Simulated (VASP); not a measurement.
Set up this calculation in VASP 6.6.1, as the native input.

```yaml
Task: optical spectrum
Functional: r2SCANh
Dispersion: D3(BJ)
Potentials_or_basis: VASP PAW PBE potentials, release 64 (O, Li_sv)
Cutoff: 520 eV
k_mesh: 5 × 5 × 5
Occupations: tetrahedron
Spin: no spin polarisation
Grid_for_exact_exchange_PRECFOCK: Normal
Exchange_at_q_=_0: truncated
Monkhorst-Pack_mesh: yes
Further_INCAR_settings: ALGO = Normal; EDIFF = 1e-06; NBANDS = 30
```

Crystal: Li2O.

```
CELL_PARAMETERS angstrom
0.00000 2.29541 2.29541
2.29541 0.00000 2.29541
2.29541 2.29541 0.00000
ATOMIC_POSITIONS crystal
O 0.00000 0.00000 0.00000
Li 0.25000 0.25000 0.25000
Li 0.75000 0.75000 0.75000
```

The cell comes from a database or a generator and needn't be the stable form of this composition.

The cell isn't the ideal one: volume scaled by 0.96.

These files were run (other wordings do the same):

POSCAR

```
Li2O
3.2462
    0.000000000000      0.707105707812      0.707105707812
    0.707105707812      0.000000000000      0.707105707812
    0.707105707812      0.707105707812      0.000000000000
O Li
1 2
Direct
    0.0000000000      0.0000000000      0.0000000000
    0.2500000000      0.2500000000      0.2500000000
    0.7500000000      0.7500000000      0.7500000000
```

INCAR.step1

```
ALGO = Normal ; EDIFF = 1E-5
ENCUT = 520 ; GGA = PE
ISIF = 2 ; ISMEAR = -5
LASPH = True ; LCHARG = False
LREAL = False ; LWAVE = True
NBANDS = 30 ; NELM = 100
PREC = Accurate ; SIGMA = 0.05
```

INCAR.step2

```
AEXX = 0.1 ; ALGO = Normal
CSHIFT = 0.1 ; EDIFF = 1E-6
ENCUT = 520 ; HFRCUT = -1
ISIF = 2 ; ISMEAR = -5
ISTART = 1 ; IVDW = 12
LASPH = True ; LCHARG = False
LHFCALC = True ; LMIXTAU = True
LOPTICS = True ; LREAL = False
LWAVE = False ; METAGGA = R2SCAN
NBANDS = 30 ; NEDOS = 2000
NELM = 100 ; PREC = Accurate
PRECFOCK = Normal ; SIGMA = 0.05
VDW_A1 = 0.4709 ; VDW_A2 = 5.9157
VDW_S6 = 1.0 ; VDW_S8 = 1.1236
```

KPOINTS

```
k-points
0
Monkhorst-Pack
  5 5 5
```

Potentials or basis: VASP PAW PBE potentials, release 64 (O, Li_sv).

Launch:

```sh
$ cat potpaw_PBE.64/O/POTCAR potpaw_PBE.64/Li_sv/POTCAR > POTCAR
$ cp INCAR.step1 INCAR
$ mpirun -np 1 vasp_std > vasp.out
$ cp INCAR.step2 INCAR
$ mpirun -np 1 vasp_std > vasp.out
```

It gave:

The dispersion energy per atom is -0.143 eV.

Caveat: the k mesh is coarse (spacing up to 0.47 Å⁻¹), so the values aren't converged, least of all with exact exchange; spectra need much finer meshes, so this one isn't converged; independent-particle spectra lack excitons.

Wall time 8.8 min on 1 thread of Intel(R) Xeon(R) 6975P-C (Granite Rapids), on a shared host, peak memory 0.16 GiB.
